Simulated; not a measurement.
Method: DFT PBE, scalar-relativistic, plane waves, PAW.

Settings: cutoff 420 eV, Γ-centred mesh 15×15×15 on the computed 2-atom cell, Gaussian smearing of 0.10 eV; no spin polarisation.

Structure with the computed forces (eV/Å) in the last three columns:

```xyz
2
Lattice="1.8658 1.0772 3.5676 -1.8658 1.0772 3.5676 0.0000 -2.1544 3.5676" Properties=species:S:1:pos:R:3:forces:R:3 pbc="T T T" pressure_GPa=-6.84
P     0.0000    0.0000    8.2360    0.0000    0.0000    1.2150
As    0.0000    0.0000    2.4668    0.0000    0.0000   -1.2150
```

Stress tensor (GPa, compression positive):

```
-6.14  0.00  0.00
 0.00 -6.14  0.00
 0.00  0.00 -8.25
```

Time and hardware: the PBE single point behind this (2 atoms in its input) needed 16 s of wall time on one thread (processor not recorded). The program was a development build.
